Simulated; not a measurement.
**SrCl2: the effect of functional**

SrCl2:

```xyz
3
Lattice="0.0000 3.4171 3.4171 3.4171 0.0000 3.4171 3.4171 3.4171 0.0000" Properties=species:S:1:pos:R:3 pbc="T T T"
Sr    0.0000    0.0000    0.0000
Cl    5.1257    5.1257    5.1257
Cl    1.7086    1.7086    1.7086
```

The cell isn't the ideal one: volume scaled by 0.94.

Alike in all runs:

```yaml
Program: an electronic-structure code
Task: single point
Potentials_or_basis: all-electron LAPW, scalar-relativistic
Basis_error_allowed: 0.002 eV/atom
k_mesh: 7 × 7 × 7
Occupations: fermi-dirac, width 0.05 eV
Spin: no spin polarisation
```

**Question.** One run gave: gap on the mesh 5.16 eV; pressure -0.6 GPa. Which functional did it use?
A. LDA
B. r2SCAN
C. PBEsol

**Answer.** A.

```tsv
functional	cutoff	gap on the mesh (eV)	pressure (GPa)
LDA	149 eV (chosen from the basis error)	5.16	-0.6
PBEsol	149 eV (chosen from the basis error)	5.41	1.3
r2SCAN	150 eV (chosen from the basis error)	6.06	3.0
```

Caveats: an odd mesh through Γ misses points on the zone boundary, where band edges often lie.

Wall-clock times with 3 atoms in the input: LDA single point, 2.7 s; PBEsol single point, 3.4 s; r2SCAN single point, 4.1 s. They ran on 2 threads of Intel Xeon Platinum 8259CL (Skylake/Cascade Lake). The times give a sense of scale, and aren't a controlled comparison. The hosts were shared, and the program was a development build.
